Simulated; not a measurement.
Density of states of TlI

```
Tl I
1.0
     2.29100   -6.46000    0.00000
     2.29100    6.46000    0.00000
     0.00000    0.00000    5.25100
Tl I
2 2
Cartesian
  2.2910 -1.3954 1.3128
  2.2910 1.3954 3.9383
  2.2910 -4.7378 1.3128
  2.2910 4.7378 3.9383
```

The cell is COD entry 9008981, as deposited and not checked against the literature; nothing was relaxed.

No spin–orbit coupling, which matters for the heavy atoms here.

Theory: DFT, PBE, all-electron LAPW, scalar-relativistic.

Settings: a Γ-centred 7×7×6 k mesh, Fermi–Dirac smearing of 0.03 eV, basis error target 1 meV/atom, no spin polarisation.

States per eV and cell, averaged over 0.4 eV, from -5.7 to 3.7 eV, with energies (bin centres) from the valence-band top; empty bins are left out. The partial columns, the largest 4 alone, are projections on Löwdin-orthogonalised atomic shells (those that the program's projection atoms carry: the occupied ones and, for some elements, an empty d or f shell; other empty shells have no column), summed over atoms of an element. Weights on diffuse s and p shells depend on that basis and aren't pure angular character.

```
E (eV)  total  I 5p  Tl 6p  Tl 6s  I 5s
  -5.6   0.08  0.02   0.00   0.06  0.00
  -5.2   2.96  0.66   0.13   2.10  0.05
  -4.8   3.04  0.58   0.17   2.20  0.08
  -4.4   2.99  0.56   0.18   2.18  0.05
  -4.0   0.93  0.15   0.05   0.70  0.02
  -2.8   0.08  0.05   0.02   0.00  0.00
  -2.4   2.21  1.55   0.59   0.05  0.01
  -2.0   4.64  3.46   1.01   0.12  0.03
  -1.6   4.57  3.58   0.77   0.16  0.02
  -1.2   5.40  4.48   0.59   0.27  0.02
  -0.8   7.83  6.71   0.42   0.63  0.01
  -0.4   4.72  3.62   0.21   0.84  0.01
   0.0   0.55  0.40   0.02   0.13  0.00
   2.4   0.43  0.02   0.35   0.01  0.04
   2.8   2.58  0.18   2.09   0.06  0.15
   3.2   3.42  0.38   2.68   0.06  0.16
   3.6   3.39  0.48   2.54   0.07  0.12
```

**Question.** Which of the resolved shells contributes most in the top eV of the valence band?

**Answer.** I 5p, with 82 % of all states there; Tl 6s follows with 12 %.

Run time: the run behind this (4 atoms in its input) took 2.4 min (wall time) on one thread (processor not recorded). The program was a development build.
